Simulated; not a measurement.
# Light or heavy electrons for an n-channel?

Plane-wave DFT, PBE, scalar-relativistic PAW potentials, cutoff 420 eV, no spin-orbit coupling; no spin polarisation. Relaxed crystals whose conduction band edge is a single valley at Γ; masses by central differences along the Cartesian axes of the standard setting.

```tsv
crystal	gap (eV)	gap kind	m_x	m_y	m_z (mₑ)
ZnS (F-43m)	2.02	direct	0.168	0.168	0.168
MgO (Fm-3m)	4.46	direct	0.337	0.337	0.337
TiO₂ (P4_2/mnm)	1.86	direct	1.16	1.16	0.577
Cs₂O (R-3m)	0.54	indirect	0.367	0.367	0.454
NaMgAs (P4/nmm)	0.95	indirect	0.0926	0.0926	0.16
```

Task: Take a film 3 nm thick, normal along z, current along x, at 300 K. Work out the injection velocity, the density-of-states capacitance and the confinement shift.

Result: For a non-degenerate gas v_T = √(2k_BT/πm_x) = 5.38×10⁶ cm/s ÷ √(m_x/mₑ); one valley with both spins has C_Q = e²√(m_x m_y)/πħ² = 66.9 μF/cm² × √(m_x m_y)/mₑ; hard walls lift the first subband by ħ²π²/(2m_z t²) = 376 meV nm² ÷ (t² m_z/mₑ).
| crystal | v_T (10⁷ cm/s) | C_Q (μF/cm²) | shift (meV) |
| --- | --- | --- | --- |
| ZnS (F-43m) | 1.31 | 11.2 | 249 |
| MgO (Fm-3m) | 0.93 | 22.5 | 124 |
| TiO₂ (P4_2/mnm) | 0.50 | 77.6 | 72 |
| Cs₂O (R-3m) | 0.89 | 24.6 | 92 |
| NaMgAs (P4/nmm) | 1.77 | 6.2 | 261 |

Task: With a gate oxide of 1 nm equivalent thickness (3.45 μF/cm²), which gives the most current per gate overdrive in the ballistic limit?

Result: The gate capacitance is the series value C_G = 1/(1/C_ox + 1/C_Q), and the current goes as C_G v_T: NaMgAs (P4/nmm) 1.00, ZnS (F-43m) 0.88, MgO (Fm-3m) 0.71, Cs₂O (R-3m) 0.69, TiO₂ (P4_2/mnm) 0.42 (relative). For an isotropic mass C_G v_T peaks where C_Q = C_ox, at about 0.05 mₑ. The lightest mass wins here, since its C_Q of 6.2 μF/cm² costs less than its speed gains. C_Q is the degenerate value and v_T the non-degenerate one; at high drain bias only forward-going states fill, which halves C_Q, while degeneracy raises the velocity, so values within about 10 % of each other aren't ranked. Scattering and the charge centroid are left out, and so are side valleys, which confinement lifts less and can make the lowest. Members with gaps over 3 eV here are hard to dope and contact. Compounds of alkali metals are ruled out in practice, since their ions drift in the gate field. In oxides whose conduction band is of d states, electrons tend to self-trap as polarons, and the band mass says little. Semilocal functionals give gaps too small and so, as a rule, masses too light.

Cost: about 6.2 core-minutes for the runs cited, on Arm Neoverse V1, AMD EPYC 9R45 (Zen 5), Arm Neoverse V2 and other processors (shared hosts).